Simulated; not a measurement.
# CaCd2As2: substituted relatives

Aim: put other elements on the sites of CaCd2As2 (Ca → Sr), relax each crystal within the symmetry of the start, and see how size, gap and stability follow.

Computed with an electronic-structure code (DFT r2SCAN, scalar-relativistic, plane waves, PAW, unless a step's input says otherwise).

## Step 1: Starting point

The structure is trigonal, space group P-3m1 (No. 164). Conventional cell: a = 4.391 Å, b = 4.391 Å, c = 7.184 Å, α = 90.00°, β = 90.00°, γ = 120.00°. Ca (site symmetry -3m) is surrounded by 6 As at 3.06 Å. Cd (site symmetry 3m) has 4 As at 2.70 to 2.84 Å in its first shell of neighbours. Around As (site symmetry 3m) lie 4 Cd at 2.70 to 2.84 Å and 3 Ca at 3.06 Å.

Structure file:

```cif
data_structure
_symmetry_space_group_name_H-M 'P-3m1'
_symmetry_Int_Tables_number 164
_cell_length_a 4.3910
_cell_length_b 4.3910
_cell_length_c 7.1840
_cell_angle_alpha 90.000
_cell_angle_beta 90.000
_cell_angle_gamma 120.000
_cell_volume 119.96
loop_
_atom_site_label
_atom_site_type_symbol
_atom_site_symmetry_multiplicity
_atom_site_Wyckoff_symbol
_atom_site_fract_x
_atom_site_fract_y
_atom_site_fract_z
_atom_site_occupancy
Ca1 Ca 1 a 0.00000 0.00000 0.00000 1
Cd1 Cd 2 d 0.33333 0.66667 0.63310 1
As1 As 2 d 0.33333 0.66667 0.23820 1
```

Source of the structure: the Crystallography Open Database.

(A quick probe on a coarse mesh, which set the mesh and smearing, is not shown.)

## Step 3: Relaxing cell and atoms

The input, input.yaml:

```yaml
crystal:
  lattice:
    - [4.3910010617, 0.0, 0.0]
    - [-2.1955005309, 3.8027184675, 0.0]
    - [0.0, 0.0, 7.184]
  atoms:
    - { symbol: Ca, position: [0.0, 0.0, 0.0] }
    - { symbol: Cd, position: [0.3333333333, 0.6666666667, 0.6331] }
    - { symbol: Cd, position: [0.6666666667, 0.3333333333, 0.3669] }
    - { symbol: As, position: [0.3333333333, 0.6666666667, 0.2382] }
    - { symbol: As, position: [0.6666666667, 0.3333333333, 0.7618] }
basis:
  ecutwfc: 500
kpoints:
  mp_grid: { grid: [6, 6, 4] }
hamiltonian:
  xc: r2scan
scf:
  occupations: { method: gaussian, width: 0.02 }
output:
  forces: true
  stress: true
  eigenvalues: true
  write_density: true
  write_potential: true
  elf: true
  volumetric_format: npy
relax:
  adjacent_minimum: "off"
  f_tol: 0.005
  max_steps: 80
  cell: { stress_tol: 0.05 }
```

Launch:

```sh
$ dft run input.yaml --threads 1 --pin off --max-ram 2560MiB --backend cpu --events-out ev --progress --plain --runs-dir out
```


Before running it: what results should come out? Wanted: relaxed cell; volume; formation energy; Ca → Sr.

The runs gave:

```
                                                               quantity                                                                       value
                                                           relaxed cell  a = 4.408 Å, b = 4.408 Å, c = 7.194 Å, α = 90.00°, β = 90.00°, γ = 120.00°
                                                   space group (0.01 Å)                                                             P-3m1 (No. 164)
                                                                 volume                                                               24.21 Å³/atom
formation energy (elements from runs with the same settings, not shown)                                                               -0.74 eV/atom
                                                     Ca → Sr (SrCd2As2)                              25.86 Å³/atom, gap 0.67 eV, ΔH_f -0.79 eV/atom
```

In words: Relaxation raised the volume by 0.9 %. The volume per atom moves by +6.8 % with Ca → Sr. Both keep a gap; it moves in SrCd2As2, from 0.77 to 0.67 eV. SrCd2As2 has the lowest formation energy in this structure (-0.79 eV/atom). A negative value alone does not show stability: other structures and competing compounds were not computed.

Run times: 7 timed runs behind this (inputs of 5 atoms) took 5.7 to 94 s of wall time each (median 19 s), on one thread of AMD EPYC 9R45 (Zen 5) or Arm Neoverse V1. For example: r2SCAN single point (2 runs), 5.7 to 19 s each; r2SCAN cell relaxation (3 runs), 23 to 94 s each. Each time covers all that its run computed. The hosts were shared with other jobs. The program was a development build.
